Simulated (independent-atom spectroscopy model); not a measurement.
## X-ray fluorescence of Si₃W₅

Material: Si₃W₅, density 14.549 g/cm³ (from a DFT-relaxed cell). Simulated primary fluorescence of a thick homogeneous sample (Sherman equation, xraylib cascade cross sections); no secondary enhancement or detector response. Only a fixed set of main lines is modelled (Kα, Kβ; from Sc Lℓ, Lη, Lα, Lβ1-4,6,15, Lγ1-3; from Gd Mα and Mβ, which are rough), and Siegbahn partners within 80 eV are merged at their weighted mean. Lines under 1 keV or 0.3 % are left out.

Input settings:

```yaml
task: "xrf"
elements: ["Si", "W"]
counts: [3, 5]
density: 14.549   # g/cm^3
photon_energy: 40.0   # keV
incidence_angle: 30   # deg
take_off_angle: 60   # deg
```

Conditions: 40 keV photons, incidence 30°, take-off 60° from the surface.

| energy (keV) | assignment | relative intensity | depth (μm) |
| --- | --- | --- | --- |
| 1.773 | W Mα1,2 | 2.7 | 0.54 |
| 1.834 | W Mβ | 0.60 | 0.35 |
| 7.387 | W Lℓ | 3.5 | 2.8 |
| 8.391 | W Lα1,2 | 100.0 | 3.7 |
| 8.724 | W Lη | 2.1 | 4.1 |
| 9.525 | W Lβ4 | 20.9 | 4.9 |
| 9.612 | W Lβ6 | 1.5 | 5.0 |
| 9.672 | W Lβ1 | 96.2 | 5.1 |
| 9.819 | W Lβ3 | 28.0 | 5.3 |
| 9.960 | W Lβ2,15 | 25.9 | 5.4 |
| 11.285 | W Lγ1 | 11.4 | 3.2 |
| 11.646 | W Lγ2,3 | 6.4 | 2.6 |

The depth is the 1/e sampling depth of each line in this geometry.

No peak is listed for Si: its lines are not excited, lie outside the range or fall under the cut.
